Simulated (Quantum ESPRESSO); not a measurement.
## Fe in Quantum ESPRESSO: the effect of Hubbard term

The system is Fe.

```
Fe
1.0
     0.00000    1.94174    1.96511
     1.49844    0.00000    1.96511
     1.49844    1.94174    0.00000
Fe
1
Direct
  0.00000 0.00000 0.00000
```

Alike in all runs:

| Quantity | Value |
| --- | --- |
| Program | Quantum ESPRESSO 7.5 |
| Task | single point |
| Functional | PBEsol |
| Potentials or basis | GBRV 1.5 PBEsol |
| Cutoff | 762 eV |
| Density cutoff | 6095 eV |
| k mesh | 13 × 13 × 13 |
| Occupations | fermi-dirac, width 0.05 eV |
| Spin | collinear spin, ferromagnetic start |
| Starting moments | [3.0] μB |
| Hubbard projectors | ortho-atomic |
| Mixing beta | 0.3 |
| Most SCF iterations | 120 |
| SCF threshold | 2e-10 Ry |

```csv
Hubbard term,pressure (GPa),moment (μB)
none,-8.6,2.27
Fe d U = 1 eV,1.8,2.62
Fe d U = 2 eV,5.6,2.68
Fe d U = 3 eV,9.7,2.73
Fe d U = 4 eV,?,?
Fe d U = 5 eV,23.8,2.97
Fe d U = 6 eV,28.2,2.99
Fe d U = 8 eV,45.8,3.01
```

What does the run with Hubbard term Fe d U = 4 eV give?

Pressure 17.7 GPa; moment 2.87 μB.

Worked out: A parabola through the other rows of the pressure, of slope 6.39 GPa per eV there, gives 16.8 GPa, against the run's 17.7. A parabola through the other rows of the moment, of slope 0.0834 μB per eV there, gives 2.89 μB, against the run's 2.87.

Caveats: the U is typed as a test and isn't derived for this compound (some runs); the pressure on the cell as given is tens of GPa (some runs).

Wall times: PBEsol+U single point (7 runs), 77 s to 3.9 min each; PBEsol single point, 1.7 min. They ran on 2 MPI ranks of Intel Xeon Platinum 8259CL (Skylake/Cascade Lake). This isn't a like-for-like benchmark. The hosts were shared with other jobs, which can slow a run.
